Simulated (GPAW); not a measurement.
## CsCdCl3 in GPAW: convergence with convergence criteria

Crystal: CsCdCl3.

```
Cs Cd Cl
1.0
     5.20000    0.00000    0.00000
     0.00000    5.20000    0.00000
     0.00000    0.00000    5.20000
Cs Cd Cl
1 1 3
Direct
  0.00000 0.00000 0.00000
  0.50000 0.50000 0.50000
  0.50000 0.50000 0.00000
  0.50000 0.00000 0.50000
  0.00000 0.50000 0.50000
```

* Program: GPAW 26.7.0
* Task: convergence study
* Functional: LDA
* Potentials or basis: the program's PAW data sets (release 1.2.1) made for this functional
* Cutoff: 600 eV
* Basis: pw
* k mesh: 5 × 5 × 5
* Occupations: fermi-dirac, width 0.05 eV
* Spin: no spin polarisation

These are the settings of the first run; the series varies convergence criteria, with any setting tied to it.

Hardware: 1 thread of Arm Neoverse V1 (shared host).

```tsv
convergence criteria	energy less the tightest run, at zero smearing (meV/atom)	SCF cycles	CPU time (s)	peak memory (GiB)
density=0.001 energy=0.01 eigenstates=0.0001	0.00	7	22	0.22
default	0.00	8	28	0.22
density=1e-05 energy=1e-05	0.00	10	30	0.21
density=1e-05 forces=0.0001	0.00	11	32	0.22
density=1e-06 energy=1e-06 eigenstates=1e-10	0.00	11	36	0.21
```

Against the tightest run, the energy stays within 1 meV/atom from density=0.001 energy=0.01 eigenstates=0.0001 on. The tightest run that finished is the yardstick and may itself not be fully converged.
